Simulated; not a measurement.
This session for an equation of state with a fit of MgTl, space group Pm-3m with the program, Python API holds a mistake.

Run as a notebook:

In [1]:
```python
import dft as az
import numpy as np
from scipy.optimize import curve_fit
```

In [2]:
```python
VECTORS = np.array([
    [3.628, 0.0, 0.0],
    [0.0, 3.628, 0.0],
    [0.0, 0.0, 3.628],
])
SITES = [
    ("Mg", (0.0, 0.0, 0.0)),
    ("Tl", (0.5, 0.5, 0.5)),
]


def make_crystal(cell):
    crystal = az.Crystal(lattice=az.Lattice.of(cell))
    for symbol, position in SITES:
        crystal = crystal.atom(symbol, position)
    return crystal
```

In [3]:
```python
def vinet(v, e0, v0, b0, b1):
    eta = (v / v0) ** (1 / 3)
    return e0 + 2 * b0 * v0 / (b1 - 1) ** 2 * (2 - (5 + 3 * b1 * (eta - 1) - 3 * eta) * np.exp(-1.5 * (b1 - 1) * (eta - 1)))
```

In [4]:
```python
# scale the volume, keep shape and fractions
volumes, energies, pressures = [], [], []
for scale in np.linspace(0.95, 1.07, 5):
    cell = VECTORS * scale ** (1 / 3)
    calculation = (
        make_crystal(cell).calculation()
        .functional("r2SCAN")
        .pseudopotentials("paw")
        .basis(530)
        .occupations("methfessel_paxton", width=50 * az.meV)
        .scf(max_iterations=2)
        .kpoints(8, 8, 8)
        .stress()
    )
    report = calculation.run(threads=1, backend="cpu").report
    volumes.append(abs(np.linalg.det(cell)) / len(SITES))
    energies.append(report["free_energy_ev"] / len(SITES))
    pressures.append(np.trace(report["stress_gpa"]) / 3)
    print(f"V = {volumes[-1]:8.4f} A^3/atom  F = {energies[-1]:.5f} eV/atom  P = {pressures[-1]:8.3f} GPa")
```
```text
Traceback (most recent call last):
  File "<cell 4>", line 15, in <module>
    report = calculation.run(threads=1, backend="cpu").report
             ~~~~~~~~~~~~~~~^^^^^^^^^^^^^^^^^^^^^^^^^^
  ...
dft.NonConvergedError: did not converge after 2 iterations: dr2 = 2.52e-3 (threshold 1.00e-7), under the density mixer `msr1`, which `scf.mixing.algorithm: auto` chose by the deck's other keys (type `scf.mixing.algorithm: msr1` to keep it); raise `scf.max_iter`, which need not help a stalled SCF, or adjust the mixing (`scf.mixing`) or, under a smearing, its width (`scf.occupations.width`, in either direction: another width is another result); this SCF holds its density and magnetisation to the symmetry operations that it keeps, and cannot end on a state that breaks one of them: if the state sought breaks one, re-run with `crystal.symmetry.detect: false`, without `crystal.symmetry.time_reversal: true`, on a non-collinear deck whose state breaks time reversal, with `crystal.symmetry.time_reversal: false` beside it (there exact exchange or a DFT+U term alone can polarise the run; a magnetic state wants starting moments), where the deck allows it (that run may end on another state, and need not converge either); this run sums exchange and correlation on more points than the dense box has (`basis.xc_grid`), where a deck that converges on the dense box may not converge: try another [...]
```

What is wrong, and how is it mended?

The fault: the SCF is allowed too few iterations. The correction:

```diff
--- before
+++ after
@@
         .occupations("methfessel_paxton", width=50 * az.meV)
-        .scf(max_iterations=2)
+        .scf(tolerance=1e-09)
         .kpoints(8, 8, 8)
```

Run as a notebook:

(earlier cells as before)

In [4]:
```python
# scale the volume, keep shape and fractions
volumes, energies, pressures = [], [], []
for scale in np.linspace(0.95, 1.07, 5):
    cell = VECTORS * scale ** (1 / 3)
    calculation = (
        make_crystal(cell).calculation()
        .functional("r2SCAN")
        .pseudopotentials("paw")
        .basis(530)
        .occupations("methfessel_paxton", width=50 * az.meV)
        .scf(tolerance=1e-09)
        .kpoints(8, 8, 8)
        .stress()
    )
    report = calculation.run(threads=1, backend="cpu").report
    volumes.append(abs(np.linalg.det(cell)) / len(SITES))
    energies.append(report["free_energy_ev"] / len(SITES))
    pressures.append(np.trace(report["stress_gpa"]) / 3)
    print(f"V = {volumes[-1]:8.4f} A^3/atom  F = {energies[-1]:.5f} eV/atom  P = {pressures[-1]:8.3f} GPa")
```
```text
DeckWarning: output.stress: scf.convergence.dr2_threshold = 1e-9 eV is looser than the 2e-10 eV advised for a printed stress (1e-10 eV for each atom of the cell: 2). What an SCF threshold leaves in a stress goes as its square root, and in the free energy as [...]
V =  22.6827 A^3/atom  F = -6692.51818 eV/atom  P =    2.429 GPa
V =  23.3990 A^3/atom  F = -6692.52541 eV/atom  P =    0.852 GPa
V =  24.1153 A^3/atom  F = -6692.52621 eV/atom  P =   -0.451 GPa
V =  24.8316 A^3/atom  F = -6692.52168 eV/atom  P =   -1.542 GPa
V =  25.5479 A^3/atom  F = -6692.51273 eV/atom  P =   -2.428 GPa
```

In [5]:
```python
guess = (min(energies), volumes[int(np.argmin(energies))], 0.5, 4.5)
(e0, v0, b0, b1), _ = curve_fit(vinet, np.array(volumes), np.array(energies), p0=guess, maxfev=20000)
print(f"Vinet fit: V0 = {v0:.4f} A^3/atom, B0 = {160.21766 * b0:.1f} GPa, B1 = {b1:.2f}")
print("largest residual", round(1000 * float(np.abs(vinet(np.array(volumes), e0, v0, b0, b1) - energies).max()), 3), "meV/atom")
```
```text
Vinet fit: V0 = 23.8516 A^3/atom, B0 = 42.4 GPa, B1 = 5.17
largest residual 0.0 meV/atom
```

Reading the output:
- Absolute energies stand on the zero of these potentials, so only differences at equal settings mean something.
- The mesh is modest for a metal, so energies can be off by several to tens of meV an atom and pressures by half a GPa or more; differences at equal mesh fare better.
- Pressure is positive in compression.
- Spin-orbit coupling, which matters for elements this heavy, is left out.
- The starting cell is as deposited in a crystallographic database; the results hold for this polymorph, which needn't be the stable one.
- Warnings are shown shortened and without file and line.
- Hardware and time: 25 s on 1 thread of Arm Neoverse V1 (shared host), peak memory 0.55 GiB.
